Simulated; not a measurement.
# Ti2O: the effect of Hubbard term

The system is Ti2O.

```
CELL_PARAMETERS angstrom
2.91940 0.00000 0.00000
-1.45970 2.52827 0.00000
0.00000 0.00000 4.71300
ATOMIC_POSITIONS crystal
Ti 0.33333 0.66667 0.72126
Ti 0.66667 0.33333 0.27874
O 0.00000 0.00000 0.00000
```

Alike in all runs:

```yaml
Program: an electronic-structure code
Task: density of states
Functional: PBEsol
Potentials_or_basis: all-electron LAPW, scalar-relativistic
Cutoff: 319 eV (chosen from the basis error)
Basis_error_allowed: 0.002 eV/atom
k_mesh: 10 × 10 × 6
Occupations: fermi-dirac, width 0.05 eV
Spin: no spin polarisation
```

Q: One run gave: pressure 10.0 GPa; largest force 1.19 eV/Å. Which Hubbard term did it use?
A. Ti d U = 6 eV
B. Ti d U = 2 eV
C. none
D. Ti d U = 8 eV
E. Ti d U = 4 eV

A: E.

| Hubbard term | pressure (GPa) | largest force (eV/Å) |
| --- | --- | --- |
| none | 4.4 | 1.33 |
| Ti d U = 2 eV | 7.1 | 1.25 |
| Ti d U = 4 eV | 10.0 | 1.19 |
| Ti d U = 6 eV | 13.7 | 1.24 |
| Ti d U = 8 eV | 47.0 | 4.18 |

Caveats: forces of over 1 eV/Å show positions far from the minimum, so gaps and moduli don't describe the material at rest; the density of states is complete only up to the lowest level of the last band computed; U is the effective U less J, on atomic orbitals that reach past the spheres (some runs); U without spin polarisation on a metal has little footing (some runs); semilocal functionals often make such compounds metallic where correlation or magnetic order opens a gap, which also shifts bond lengths (some runs); the pressure on the cell as given is tens of GPa (some runs).

Time and hardware: 5 timed runs behind this (inputs of 3 atoms) took 11 to 82 s of wall time each (median 15 s), on 2 threads of Arm Neoverse V2. Launch command: `dft run input.yaml --threads 2 --pin off --max-ram 8192MiB --backend cpu --events-out ev --progress --plain --runs-dir out`. The hosts were shared, so the times are rough. The program was a development build.
